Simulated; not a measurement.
**KI: from pressures at one cell to lattice constants**

```yaml
crystal:
  lattice:
    - [0.00000, 3.52455, 3.52455]
    - [3.52455, 0.00000, 3.52455]
    - [3.52455, 3.52455, 0.00000]
  atoms:
    - { symbol: K, position: [0.00000, 0.00000, 0.00000] }
    - { symbol: I, position: [0.50000, 0.50000, 0.50000] }
```

The conventional cell has a = 7.049 Å, b = 7.049 Å, c = 7.049 Å, α = 90.00°, β = 90.00°, γ = 90.00°. K (atom 1) is surrounded by 6 I at 3.52 Å. Around I (atom 2) lie 6 K at 3.52 Å.

The cell is COD entry 9009735, as deposited and not checked against the literature; nothing was relaxed.

No spin–orbit coupling, which matters for the heavy atoms here.

All-electron LAPW, scalar-relativistic.

Settings: a Γ-centred 8×8×8 k mesh, Fermi–Dirac smearing of 0.01 eV, basis error target 1 meV/atom, no spin polarisation.

With PBE, a Birch–Murnaghan fit over five volumes gives V0 = 46.32 Å³/atom, B0 = 10.6 GPa and B0′ = 4.79. At the listed cell (43.78 Å³/atom) the functionals give these pressures:

```tsv
functional	P (GPa)
PBE	0.68
LDA	-1.25
PBEsol	-0.21
r²SCAN	0.23
```

(1) Taking the stiffness at this cell, B = B0 + B0′P = 13.9 GPa, to hold for all functionals, estimate each one's zero-pressure volume for this shape.

(2) A second LDA run at V/V(cell) = 1.04 gives -1.57 GPa. Use both LDA points to improve its estimate.

## Answers

(1) Murnaghan's form from the cell, V0 = V (1 − B0′P/B)^(−1/B0′), gives LDA 40.63, PBEsol 43.15, r²SCAN 44.56 Å³/atom, against 46.32 for PBE; in length, LDA -4.3 %, PBEsol -2.3 %, r²SCAN -1.3 % from PBE. Each functional's own stiffness differs, by 20 to 30 % at times, and the shifts of volume are uncertain by as much.

(2) The mean modulus over that step is −ΔP/Δln V = 8 GPa. A Murnaghan curve with the same B0′ through both points has B0 = 15 GPa and V0 = 39.42 Å³/atom, which replaces the first estimate of 40.63.

Run times: 9 timed runs behind this (inputs of 2 atoms) took 2.7 to 7.1 s of wall time each (median 3.6 s), on one thread of Arm Neoverse V2 (where recorded). Launch command of the longest: `dft run input.yaml --threads 1 --pin off --max-ram 2048MiB --backend cpu --events-out ev --progress --plain --runs-dir out`. Some hosts were shared, so the times are rough. The program was a development build.
